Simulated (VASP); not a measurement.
The system is TaP.

```
CELL_PARAMETERS angstrom
-1.66250 1.66250 5.70070
1.66250 -1.66250 5.70070
1.66250 1.66250 -5.70070
ATOMIC_POSITIONS crystal
Ta 0.74958 0.74958 0.00000
Ta 0.49958 0.99958 0.50000
P 0.16642 0.16642 0.00000
P 0.91642 0.41642 0.50000
```

The cell is a database's computed one.

- Program: VASP 6.6.1
- Task: relaxation of cell and atoms
- Functional: AM05
- Potentials or basis: VASP PAW PBE potentials, release 64 (Ta_pv, P)
- Cutoff: 600 eV
- k mesh: 11 × 11 × 11
- Occupations: fermi-dirac, width 0.05 eV
- Spin: no spin polarisation

At the start: pressure -5.2 GPa; volume 15.76 Å³/atom.

Problem. Where does the relaxation end?

Solution. Over 8 steps the energy falls by 6.8 meV/atom and the volume is 15.36 Å³/atom (-2.5 %); space group I4_1md (No. 109, to 0.05 Å).

The path:
```tsv
step	energy change (eV)	largest force (eV/Å)	pressure (GPa)	volume (Å³)
1	0.0000	0.0163	-5.22	63.02
2	0.0869	0.0575	12.55	58.46
3	-0.0258	0.0276	-0.05	61.51
4	-0.0258	0.0278	0.03	61.48
5	-0.0270	0.0356	0.03	61.45
6	-0.0271	0.0376	0.02	61.44
7	-0.0272	0.0102	-0.05	61.46
8	-0.0272	0.0001	-0.04	61.45
```

Final structure:
```yaml
crystal:
  lattice:
    - [-1.65291, 1.65291, 5.62323]
    - [1.65291, -1.65291, 5.62323]
    - [1.65291, 1.65291, -5.62323]
  atoms:
    - { symbol: Ta, position: [0.74930, 0.74930, 0.00000] }
    - { symbol: Ta, position: [0.49930, 0.99930, 0.50000] }
    - { symbol: P, position: [0.16670, 0.16670, 0.00000] }
    - { symbol: P, position: [0.91670, 0.41670, 0.50000] }
```

Caveat: the PAW data sets were made with another functional, which shifts forces and pressure a little.

Time and hardware: the AM05 cell relaxation behind this (4 atoms in its input) needed 20 min (wall time) on one MPI rank of Intel Xeon Platinum 8488C (Sapphire Rapids). The command was `mpirun -np 1 vasp_std > vasp.out`. The host was shared with other jobs, which can slow a run.
